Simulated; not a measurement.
# Property card for Co2N

Level of theory: DFT PBE, scalar-relativistic, plane waves, PAW.

Cutoff 420 eV; k points 8×8×12 on the computed 6-atom cell (Γ-centred); Gaussian smearing, width 0.10 eV; no spin polarisation.

The structure is relaxed at this level of theory with its symmetry kept. Whether it is the stable form of this composition wasn't checked.

```
Co N
1.0
     4.28646    0.00000    0.00000
     0.00000    4.53826    0.00000
     0.00000    0.00000    2.82647
Co N
4 2
Direct
  0.72813 0.67721 0.00000
  0.22813 0.82279 0.50000
  0.27187 0.32279 0.00000
  0.77187 0.17721 0.50000
  0.00000 0.00000 0.00000
  0.50000 0.50000 0.50000
```

| Item | Value |
| --- | --- |
| Space group | Pnnm (No. 58) |
| Volume per atom | 9.16 Å³ |
| Formation energy from the elements' standard states (uncorrected) | +0.090 eV/atom |
| Kohn–Sham band gap | none (metal) |
| Density of states at the Fermi level | 7.22 states/eV per cell |
| Löwdin character within 0.5 eV of the Fermi level | Co 3d 90 % |
| Bulk modulus | 243 GPa |
| Its pressure derivative | 5.0 |
| Bader charges (e) | Co (4 in the cell) 0.58, N (2 in the cell) -1.17 |

Spin polarisation was left out, and a magnetic state may lie lower.

A ferromagnetic start lost its moments in a first run, so spin was left out; other magnetic orders weren't tried.

Time and hardware: 11 of the runs behind this (inputs of 2 to 6 atoms) took 4 s to 2.7 min of wall time each (median 2.1 min), on one thread (processor not recorded). Among them: PBE fixed-volume relaxation (7 runs), 98 s to 2.7 min each; PBE single point, 2.4 min; PBE cell relaxation, 2.6 min. This isn't a like-for-like benchmark. The program was a development build.
